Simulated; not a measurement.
Crystal: YSb.

```
CELL_PARAMETERS angstrom
0.00000 3.09500 3.09500
3.09500 0.00000 3.09500
3.09500 3.09500 0.00000
ATOMIC_POSITIONS crystal
Sb 0.00000 0.00000 0.00000
Y 0.50000 0.50000 0.50000
```

Base run:

```yaml
Program: an electronic-structure code
Functional: LDA
Potentials_or_basis: built-in PAW
Cutoff: 420 eV
Density_cutoff: 1680 eV
k_mesh: 8 × 8 × 8
Occupations: fermi-dirac, width 0.05 eV
Spin: no spin polarisation
```

Its results: band gap on the k mesh none (metal or under the smearing width); pressure -3.9 GPa.

**Question.** The run is repeated on the same cell with these changes: functional from LDA to BLYP. What comes out?

**Answer.** Band gap on the k mesh none (metal or under the smearing width); pressure 3.5 GPa.

BLYP binds less tightly than LDA, so the same cell stands under more pressure.

Caveats: the PAW data sets come from PBE, with cores solved anew for the run's functional, which leaves a small shift of forces and pressure; the potentials were made for another functional, which shifts forces and pressure (some runs).

Not every run made on this cell is shown here.

Wall times with 2 atoms in the input: BLYP band structure, 2 s; LDA band structure, 2.6 s. They ran on 2 threads of Arm Neoverse V2. Each time covers all that its run computed. The hosts were shared, and the program was a development build.
